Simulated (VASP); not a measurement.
A run of VASP 6.6.1:

Contents of INCAR:

```
SYSTEM = AlP
PREC     = Accurate       ! precision mode
ENCUT    = 520            ! plane-wave cutoff, eV
EDIFF    = 1E-8           ! SCF threshold, eV
ISMEAR   = 0              ! smearing method
SIGMA    = 0.05           ! smearing width, eV
LREAL    = .False.        ! projectors in reciprocal space
LASPH    = .True.         ! aspherical terms in the spheres
NELM     = 100            ! most SCF steps
ALGO     = Fast           ! electronic algorithm
ISIF     = 2              ! what is computed and relaxed
LWAVE    = .False.        ! write WAVECAR
LCHARG   = .False.        ! write CHGCAR
GGA      = MK             ! functional
LUSE_VDW = .True.       
AGGAC    = 0.0          
PARAM1   = 0.1234       
PARAM2   = 0.711357     
ZAB_VDW  = -1.8867      
LCHIMAG  = .True.       
DQ       = 0.001        
ICHIBARE = 1            
LNMR_SYM_RED= .True.
```

File KPOINTS:

```
regular mesh
0
Monkhorst
  8 8 8
  0 0 0
```

File POSCAR:

```
AlP
3.8544
    0.000000000000      0.707113947696      0.707113947696
    0.707113947696      0.000000000000      0.707113947696
    0.707113947696      0.707113947696      0.000000000000
P Al
1 1
Direct
    0.7500000000      0.7500000000      0.7500000000
    0.0000000000      0.0000000000      0.0000000000
```

Potentials or basis: VASP PAW PBE potentials, release 64 (P, Al).

Command:

```bash
$ cat potpaw_PBE.64/P/POTCAR potpaw_PBE.64/Al/POTCAR > POTCAR
$ mpirun -np 1 vasp_std > vasp.out
```

Hardware: 1 thread of Intel(R) Xeon(R) 6975P-C (Granite Rapids), with other jobs on the host.

Question: Estimate the wall time of this run.

Answer: Run time: 6.4 min on 1 thread of Intel(R) Xeon(R) 6975P-C (Granite Rapids), on a shared host, peak memory 0.34 GiB. Counts: scf iterations 260, k points 60.
